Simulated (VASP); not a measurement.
Set up this calculation in VASP 6.6.1, as the native input.

| Quantity | Value |
| --- | --- |
| Task | relaxation of cell and atoms |
| Functional | PBE |
| Potentials or basis | VASP PAW PBE potentials, release 64 (Mg, Cd, Te) |
| Cutoff | 600 eV |
| k mesh | 6 × 6 × 4 |
| Occupations | gaussian, width 0.02 eV |
| Spin | no spin polarisation |
| Dipole correction | no |
| Further INCAR settings | ALGO = Fast; EDIFF = 1e-07; IBRION = 2; EDIFFG = -0.005; NSW = 100; ISIF = 3 |

The structure of MgCdTe2 lies in POSCAR:

```
MgCdTe2
1.0
    4.6136162000      0.0000000000      0.0000000000
    0.0000000000      4.6136162000      0.0000000000
    0.0000000000      0.0000000000      6.4904664300
Mg Cd Te
1 1 2
Direct
    0.5000000000      0.5000000000      0.5000000000
    0.0000000000      0.0000000000      0.0000000000
    0.0000000000      0.5000000000      0.2554496500
    0.5000000000      0.0000000000      0.7445503500
```

The cell comes from a database or a generator and needn't be the stable form of this composition.

One way to write it, as run:

INCAR

```
PREC     = Accurate       # precision mode
ENCUT    = 600            # plane-wave cutoff, eV
EDIFF    = 1E-7           # SCF threshold, eV
ISMEAR   = 0              # smearing method
SIGMA    = 0.02           # smearing width, eV
LREAL    = F              # projectors in reciprocal space
LASPH    = T              # aspherical terms in the spheres
NELM     = 80             # most SCF steps
ALGO     = Fast           # electronic algorithm
ISIF     = 3              # what is computed and relaxed
LWAVE    = F              # write WAVECAR
LCHARG   = F              # write CHGCAR
GGA      = PE             # functional
IBRION   = 2              # ionic algorithm
NSW      = 100            # ionic steps
EDIFFG   = -0.005         # ionic threshold
```

KPOINTS

```
regular mesh
0
Gamma
  6 6 4
```

Potentials or basis: VASP PAW PBE potentials, release 64 (Mg, Cd, Te).

Command:

```sh
$ cat potpaw_PBE.64/Mg/POTCAR potpaw_PBE.64/Cd/POTCAR potpaw_PBE.64/Te/POTCAR > POTCAR
$ mpirun -np 1 vasp_std > vasp.out
```

It gave:

* Relaxed volume: 35.37 Å³/atom
* Relaxed cell: a = 4.651 Å, b = 4.651 Å, c = 6.541 Å, α = 90.00°, β = 90.00°, γ = 90.00°
* Space group after relaxing (to 0.05 Å): P-4m2 (No. 115)
* Energy gained by relaxing: 2.3 meV/atom
* Ionic steps: 6
* Pressure after relaxing: 0.0 GPa
* Band gap on the k mesh: 1.37 eV, direct

Caveat: spin-orbit coupling is left out, which moves the levels of the heavy elements.

Run time: 5.8 min on 1 thread of Intel(R) Xeon(R) Platinum 8375C CPU @ 2.90GHz (Ice Lake), on a shared host, peak memory 0.37 GiB.
